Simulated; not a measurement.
Write the native input for the program that does the following.

* Task: relaxation of cell and atoms
* Functional: PBEsol
* Potentials or basis: all-electron LAPW, scalar-relativistic
* Basis error allowed: 0.002 eV/atom
* k mesh: 7 × 7 × 7
* Occupations: fermi-dirac, width 0.05 eV
* Spin: no spin polarisation
* Target pressure: 20 GPa

SrCl2:

```
CELL_PARAMETERS angstrom
0.00000 3.48835 3.48835
3.48835 0.00000 3.48835
3.48835 3.48835 0.00000
ATOMIC_POSITIONS crystal
Sr 0.00000 0.00000 0.00000
Cl 0.75000 0.75000 0.75000
Cl 0.25000 0.25000 0.25000
```

These files were run (other wordings do the same):

input.yaml

```yaml
crystal:
  lattice:
    - [0.0, 3.48835, 3.48835]
    - [3.48835, 0.0, 3.48835]
    - [3.48835, 3.48835, 0.0]
  atoms:
    - { symbol: Sr, position: [0.0, 0.0, 0.0] }
    - { symbol: Cl, position: [0.75, 0.75, 0.75] }
    - { symbol: Cl, position: [0.25, 0.25, 0.25] }
kpoints:
  mp_grid: { grid: [7, 7, 7] }
scf:
  occupations: { method: fermi_dirac, width: 0.05 }
hamiltonian:
  xc: pbesol
  pseudopotentials: { kind: all_electron, lapw: { basis_error: 0.002 } }
output:
  forces: true
  stress: true
relax:
  f_tol: 0.005
  max_steps: 60
  cell: { p_target: 20 }
```

Potentials or basis: all-electron LAPW, scalar-relativistic.

Launch:

```console
$ dft run input.yaml --threads 2 --pin off --max-ram 8192MiB --backend cpu --events-out ev --progress --plain --runs-dir out
```

Results of the run:

| Property | Result |
| --- | --- |
| Relaxed volume | 20.76 Å³/atom |
| Relaxed cell | a = 4.449 Å, b = 4.449 Å, c = 4.449 Å, α = 60.00°, β = 60.00°, γ = 60.00° |
| Space group after relaxing (to 0.05 Å) | Fm-3m (No. 225) |
| Energy change on relaxing (the enthalpy is what falls) | +322.7 meV/atom |
| Ionic steps | 5 |
| Pressure after relaxing | 20.0 GPa |
| Band gap on the k mesh | 5.10 eV |

Caveat: the volume moved by over 15 %; an odd mesh through Γ misses points on the zone boundary, where band edges often lie.

It took 12 s on 2 threads of Arm Neoverse V1 (shared host), peak memory 0.28 GiB.
